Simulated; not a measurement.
Settings and field gradients in SrMg₂Sb₂

Cell: a structure deposited in the COD, its atoms then relaxed with PBE in this cell.

```cif
data_structure
_symmetry_space_group_name_H-M 'P 1'
_symmetry_Int_Tables_number 1
_cell_length_a 4.7000
_cell_length_b 4.7000
_cell_length_c 7.8300
_cell_angle_alpha 90.000
_cell_angle_beta 90.000
_cell_angle_gamma 120.000
_cell_volume 149.79
loop_
_atom_site_label
_atom_site_type_symbol
_atom_site_fract_x
_atom_site_fract_y
_atom_site_fract_z
_atom_site_occupancy
Sr1 Sr 0.00000 0.00000 0.00000 1
Mg2 Mg 0.33333 0.66667 0.62733 1
Mg3 Mg 0.66667 0.33333 0.37267 1
Sb4 Sb 0.33333 0.66667 0.25542 1
Sb5 Sb 0.66667 0.33333 0.74458 1
```

Atom numbers follow the list; atoms alike are taken as one site, whose name carries the number of the first.

Reference run. The numbers come from a DFT calculation (PBE, plane waves and PAW, scalar-relativistic, 420 eV cutoff, Γ-centred 7×7×4 k-points, Fermi–Dirac smearing 0.02 eV).

It gives V_zz (10²¹ V/m²) Sb 0.83 (η 0.00), Sr -0.34 (η 0.00), among others. Each of these runs changes the input as listed (caps on SCF iterations aside):

A. scf.mixing.algorithm: not typed → msr1; scf.mixing.beta: not typed → 0.1; scf.mixing.ndim: not typed → 8; basis.ecutwfc: not typed → 18.4 Ry
B. scf.algorithm: not typed → density_mixing; scf.convergence.dr2_threshold: not typed → 1e-08

Q: How does each run end, and how far do the gradients move?

A: 

| run | Sb V_zz (η) | Sr V_zz (η) | largest change of a gradient tensor, all atoms | note |
| --- | --- | --- | --- | --- |
| A | 0.86 (0.00) | -0.32 (0.00) | 0.03 | converged; cutoff below the recommended one |
| B | 0.83 (0.00) | -0.34 (0.00) | 0.00 | converged |

Run A moves them most, on Sb (V_zz from 0.83 to 0.86).

In run A the shift comes from basis.ecutwfc: the other keys steer the path to self-consistency or leave the density as it is.

On the reference run: Without spin–orbit coupling (the program notes it for Sb and Sr) the gradients can shift by some per cent, and by up to a factor of two, as the program warns. With these PAW files V_zz is typically within 2 to 3 % of all-electron values, but misses above 10 % occur on Sb.

Cost: 3 timed runs behind this (inputs of 5 atoms) needed 6.3 to 20 s of wall time each, on one thread of Arm Neoverse V2. Launch command: `dft run input.yaml --threads 1 --pin off --max-ram 3072MiB --backend cpu --events-out ev --progress --plain --runs-dir out`. The hosts were shared, and the program was a development build.
